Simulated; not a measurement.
A relaxation computed with an electronic-structure code, from input to last step.

```yaml
crystal:
  lattice:
    - [4.1615281692, 0.0, 0.0]
    - [0.0, 4.1615281692, 0.0]
    - [0.0, 0.0, 12.4845845075]
  atoms:
    - { symbol: Ti, position: [0.5, 0.5, 0.0] }
    - { symbol: Ti, position: [0.5, 0.0, 0.1666666667] }
    - { symbol: Ti, position: [0.0, 0.5, 0.1666666667] }
    - { symbol: Al, position: [0.0, 0.0, 0.0] }
    - { symbol: C, position: [0.5, 0.5, 0.1666666667] }
    - { symbol: Ti, position: [0.5, 0.5, 0.3333333333] }
    - { symbol: Ti, position: [0.5, 0.0, 0.5] }
    - { symbol: Ti, position: [0.0, 0.5, 0.5] }
    - { symbol: Al, position: [0.0, 0.0, 0.3333333333] }
    - { symbol: C, position: [0.5, 0.5, 0.5] }
    - { symbol: Ti, position: [0.5, 0.5, 0.6666666667] }
    - { symbol: Ti, position: [0.5, 0.0, 0.8333333333] }
    - { symbol: Ti, position: [0.0, 0.5, 0.8333333333] }
    - { symbol: Al, position: [0.0, 0.0, 0.6666666667] }
    - { symbol: "N", position: [0.5, 0.5, 0.8333333333] }
basis:
  ecutwfc: 420
kpoints:
  mp_grid: { grid: [8, 8, 4] }
hamiltonian:
  xc: pbe
scf:
  occupations: { method: gaussian, width: 0.1 }
output:
  forces: true
  stress: true
  eigenvalues: true
  populations: true
relax:
  adjacent_minimum: "off"
  f_tol: 0.01
  max_steps: 45
  cell: { stress_tol: 0.05 }
```

```bash
dft run input.yaml --threads 2 --pin off --max-ram 5120MiB --backend cpu --events-out ev --progress --plain --runs-dir out
```

These are results of DFT PBE, scalar-relativistic, plane waves, PAW, not measurements.

Of 6 frames 6 are shown, positions in Å and forces in eV/Å; the SCF threshold varies from step to step. Steps run on the plane waves of an earlier cell, with a Pulay correction in the pressure. The basis is chosen afresh for the last frame, the zero of the energies, and can be on the way; energy and pressure step there, also at an unchanged geometry.

```xyz
15
Lattice="4.1615 0.0000 0.0000 0.0000 4.1615 0.0000 0.0000 0.0000 12.4846" Properties=species:S:1:pos:R:3:forces:R:3 pbc="T T T" step=1 free_energy_over_end_meV_per_atom=0.92 pressure_GPa=-0.02
Ti    2.0808    2.0808    0.0000    0.0000    0.0000   -0.4280
Ti    2.0808    0.0000    2.0808    0.0000    0.0000   -0.0130
Ti    0.0000    2.0808    2.0808    0.0000    0.0000   -0.0130
Al    0.0000    0.0000    0.0000    0.0000    0.0000    0.0740
C     2.0808    2.0808    2.0808    0.0000    0.0000   -0.0360
Ti    2.0808    2.0808    4.1615    0.0000    0.0000    0.0000
Ti    2.0808    0.0000    6.2423    0.0000    0.0000    0.0130
Ti    0.0000    2.0808    6.2423    0.0000    0.0000    0.0130
Al    0.0000    0.0000    4.1615    0.0000    0.0000    0.0000
C     2.0808    2.0808    6.2423    0.0000    0.0000    0.0360
Ti    2.0808    2.0808    8.3231    0.0000    0.0000    0.4280
Ti    2.0808    0.0000   10.4038    0.0000    0.0000    0.0000
Ti    0.0000    2.0808   10.4038    0.0000    0.0000    0.0000
Al    0.0000    0.0000    8.3231    0.0000    0.0000   -0.0740
N     2.0808    2.0808   10.4038    0.0000    0.0000    0.0000
15
Lattice="4.1617 0.0000 0.0000 0.0000 4.1617 0.0000 0.0000 0.0000 12.4817" Properties=species:S:1:pos:R:3:forces:R:3 pbc="T T T" step=2 free_energy_over_end_meV_per_atom=0.24 pressure_GPa=-0.01
Ti    2.0808    2.0808   -0.0178    0.0000    0.0000   -0.1480
Ti    2.0808    0.0000    2.0732    0.0000    0.0000    0.0050
Ti    0.0000    2.0808    2.0732    0.0000    0.0000    0.0050
Al    0.0000    0.0000    0.0196    0.0000    0.0000   -0.0920
C     2.0808    2.0808    2.0707    0.0000    0.0000    0.0180
Ti    2.0808    2.0808    4.1606    0.0000    0.0000    0.0000
Ti    2.0808    0.0000    6.2479    0.0000    0.0000   -0.0050
Ti    0.0000    2.0808    6.2479    0.0000    0.0000   -0.0050
Al    0.0000    0.0000    4.1606    0.0000    0.0000    0.0000
C     2.0808    2.0808    6.2504    0.0000    0.0000   -0.0180
Ti    2.0808    2.0808    8.3390    0.0000    0.0000    0.1480
Ti    2.0808    0.0000   10.4014    0.0000    0.0000    0.0000
Ti    0.0000    2.0808   10.4014    0.0000    0.0000    0.0000
Al    0.0000    0.0000    8.3015    0.0000    0.0000    0.0920
N     2.0808    2.0808   10.4014    0.0000    0.0000    0.0000
15
Lattice="4.1632 0.0000 0.0000 0.0000 4.1632 0.0000 0.0000 0.0000 12.4669" Properties=species:S:1:pos:R:3:forces:R:3 pbc="T T T" step=3 free_energy_over_end_meV_per_atom=0.00 pressure_GPa=0.07
Ti    2.0816    2.0816   -0.0288    0.0000    0.0000   -0.0030
Ti    2.0816    0.0000    2.0642    0.0000    0.0000   -0.0010
Ti    0.0000    2.0816    2.0642    0.0000    0.0000   -0.0010
Al    0.0000    0.0000    0.0025    0.0000    0.0000   -0.0040
C     2.0816    2.0816    2.0630    0.0000    0.0000    0.0070
Ti    2.0816    2.0816    4.1556    0.0000    0.0000    0.0000
Ti    2.0816    0.0000    6.2471    0.0000    0.0000    0.0010
Ti    0.0000    2.0816    6.2471    0.0000    0.0000    0.0010
Al    0.0000    0.0000    4.1556    0.0000    0.0000    0.0000
C     2.0816    2.0816    6.2482    0.0000    0.0000   -0.0070
Ti    2.0816    2.0816    8.3400    0.0000    0.0000    0.0030
Ti    2.0816    0.0000   10.3890    0.0000    0.0000    0.0000
Ti    0.0000    2.0816   10.3890    0.0000    0.0000    0.0000
Al    0.0000    0.0000    8.3087    0.0000    0.0000    0.0040
N     2.0816    2.0816   10.3890    0.0000    0.0000    0.0000
15
Lattice="4.1652 0.0000 0.0000 0.0000 4.1652 0.0000 0.0000 0.0000 12.4616" Properties=species:S:1:pos:R:3:forces:R:3 pbc="T T T" step=4 free_energy_over_end_meV_per_atom=0.00 pressure_GPa=-0.01
Ti    2.0826    2.0826   -0.0295    0.0000    0.0000    0.0040
Ti    2.0826    0.0000    2.0628    0.0000    0.0000   -0.0020
Ti    0.0000    2.0826    2.0628    0.0000    0.0000   -0.0020
Al    0.0000    0.0000    0.0014    0.0000    0.0000    0.0020
C     2.0826    2.0826    2.0620    0.0000    0.0000    0.0020
Ti    2.0826    2.0826    4.1539    0.0000    0.0000    0.0000
Ti    2.0826    0.0000    6.2449    0.0000    0.0000    0.0020
Ti    0.0000    2.0826    6.2449    0.0000    0.0000    0.0020
Al    0.0000    0.0000    4.1539    0.0000    0.0000    0.0000
C     2.0826    2.0826    6.2458    0.0000    0.0000   -0.0020
Ti    2.0826    2.0826    8.3373    0.0000    0.0000   -0.0040
Ti    2.0826    0.0000   10.3847    0.0000    0.0000    0.0000
Ti    0.0000    2.0826   10.3847    0.0000    0.0000    0.0000
Al    0.0000    0.0000    8.3063    0.0000    0.0000   -0.0020
N     2.0826    2.0826   10.3847    0.0000    0.0000    0.0000
15
Lattice="4.1656 0.0000 0.0000 0.0000 4.1656 0.0000 0.0000 0.0000 12.4579" Properties=species:S:1:pos:R:3:forces:R:3 pbc="T T T" step=5 free_energy_over_end_meV_per_atom=0.00 pressure_GPa=0.00
Ti    2.0828    2.0828   -0.0295    0.0000    0.0000    0.0010
Ti    2.0828    0.0000    2.0619    0.0000    0.0000   -0.0010
Ti    0.0000    2.0828    2.0619    0.0000    0.0000   -0.0010
Al    0.0000    0.0000    0.0015    0.0000    0.0000    0.0010
C     2.0828    2.0828    2.0614    0.0000    0.0000    0.0010
Ti    2.0828    2.0828    4.1526    0.0000    0.0000    0.0000
Ti    2.0828    0.0000    6.2434    0.0000    0.0000    0.0010
Ti    0.0000    2.0828    6.2434    0.0000    0.0000    0.0010
Al    0.0000    0.0000    4.1526    0.0000    0.0000    0.0000
C     2.0828    2.0828    6.2439    0.0000    0.0000   -0.0010
Ti    2.0828    2.0828    8.3348    0.0000    0.0000   -0.0010
Ti    2.0828    0.0000   10.3816    0.0000    0.0000    0.0000
Ti    0.0000    2.0828   10.3816    0.0000    0.0000    0.0000
Al    0.0000    0.0000    8.3037    0.0000    0.0000   -0.0010
N     2.0828    2.0828   10.3816    0.0000    0.0000    0.0000
15
Lattice="4.1656 0.0000 0.0000 0.0000 4.1656 0.0000 0.0000 0.0000 12.4579" Properties=species:S:1:pos:R:3:forces:R:3 pbc="T T T" step=6 free_energy_over_end_meV_per_atom=0.00 pressure_GPa=0.00
Ti    2.0828    2.0828   -0.0295    0.0000    0.0000    0.0010
Ti    2.0828    0.0000    2.0619    0.0000    0.0000   -0.0010
Ti    0.0000    2.0828    2.0619    0.0000    0.0000   -0.0010
Al    0.0000    0.0000    0.0015    0.0000    0.0000    0.0010
C     2.0828    2.0828    2.0614    0.0000    0.0000    0.0010
Ti    2.0828    2.0828    4.1526    0.0000    0.0000    0.0000
Ti    2.0828    0.0000    6.2434    0.0000    0.0000    0.0010
Ti    0.0000    2.0828    6.2434    0.0000    0.0000    0.0010
Al    0.0000    0.0000    4.1526    0.0000    0.0000    0.0000
C     2.0828    2.0828    6.2439    0.0000    0.0000   -0.0010
Ti    2.0828    2.0828    8.3348    0.0000    0.0000   -0.0010
Ti    2.0828    0.0000   10.3816    0.0000    0.0000    0.0000
Ti    0.0000    2.0828   10.3816    0.0000    0.0000    0.0000
Al    0.0000    0.0000    8.3037    0.0000    0.0000   -0.0010
N     2.0828    2.0828   10.3816    0.0000    0.0000    0.0000
```

It took 82 s on 2 threads of Intel(R) Xeon(R) 6975P-C (Granite Rapids), on a shared host, peak memory 1 GiB.